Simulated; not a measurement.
NaRuO$_{2}$ (space group R-3m) relaxed with several functionals (plane waves to 420 eV, scalar-relativistic PAW, no spin-orbit coupling, symmetry kept). The database cell has 10.84 Å³/atom; its temperature or method isn't stated, so the comparison with it is no error of the functional. Collinear spin.

```csv
functional,conventional cell,V (Å³/atom),against the database cell (%),gap on mesh (eV),largest moment (μB)
PBE,"a = 3.069 Å, b = 3.069 Å, c = 16.224 Å, α = 90.00°, β = 90.00°, γ = 120.00°",11.03,1.7,0.00,0.70
LDA,"a = 2.972 Å, b = 2.972 Å, c = 15.912 Å, α = 90.00°, β = 90.00°, γ = 120.00°",10.15,-6.4,0.00,0.70
PBE+D3(BJ),"a = 3.022 Å, b = 3.022 Å, c = 16.170 Å, α = 90.00°, β = 90.00°, γ = 120.00°",10.65,-1.7,0.00,0.72
```

Timing: of two of the runs behind this (inputs of 4 atoms), the shorter took 5.5 min of wall time and the longer 6 min, on one thread (processor not recorded). The program was a development build.
